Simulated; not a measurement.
## One relaxed cell of K2TiCl6 at several levels

A database entry relaxed whole under r2SCAN at zero pressure (Fm-3m, No. 225):

```
CELL_PARAMETERS angstrom
0.00000 4.90911 4.90911
4.90911 0.00000 4.90911
4.90911 4.90911 0.00000
ATOMIC_POSITIONS crystal
K 0.25000 0.25000 0.25000
K 0.75000 0.75000 0.75000
Ti 0.00000 0.00000 0.00000
Cl 0.76109 0.23891 0.23891
Cl 0.23891 0.76109 0.23891
Cl 0.23891 0.76109 0.76109
Cl 0.76109 0.23891 0.76109
Cl 0.23891 0.23891 0.76109
Cl 0.76109 0.76109 0.23891
```

Its volume is 26.29 Å³ an atom, +0.8 % against the entry's 26.08, which is old or was flagged in a check.

Single points on this cell with plane-wave PAW DFT (r2SCAN 500 eV, hybrids 420 eV; fermi-dirac occupations of width 0.020 eV; no moments): r2SCAN on a 6×6×6 Γ-centred mesh; HSE06 on a 4×4×4 Γ-centred mesh; PBE0 on a 4×4×4 Γ-centred mesh.

How do gap, pressure and charges move from level to level?

The runs give:

| level | gap (eV), or kind | pressure (GPa) | Bader charge of K (e) | Bader charge of Ti (e) | Bader charge of Cl (e) |
| --- | --- | --- | --- | --- | --- |
| r2SCAN | 2.39 | 0.0 | +0.90 | +2.12 | -0.65 |
| HSE06 | 3.43 | 0.1 | +0.90 | +2.18 | -0.66 |
| PBE0 | 4.18 | 0.1 | +0.90 | +2.19 | -0.66 |

Under r2SCAN the gap is 2.39 eV, over mesh and band path. HSE06 moves it by +1.04 eV and PBE0 by +1.79 eV; PBE0 keeps its exact exchange at long range, which widens the gap over HSE06's by 0.75 eV on their common mesh. The charge on Ti goes from +2.12 to +2.18 e under HSE06.

Caveats: the relaxation kept the start's symmetry; HSE06 is read on its mesh and at the zone's corners, PBE0 on its mesh alone; hybrid pressures are good to a few tenths of a GPa; pressure is positive in compression.

Cost: 4 timed runs behind this (inputs of 9 atoms) took 60 s to 4.6 min of wall time each, on 4 threads of Arm Neoverse N1. Launch command: `dft run input.yaml --threads 4 --pin off --max-ram 10240MiB --backend cpu --events-out ev --progress --plain --runs-dir out`. The hosts were shared, so the times are rough. The program was a development build.
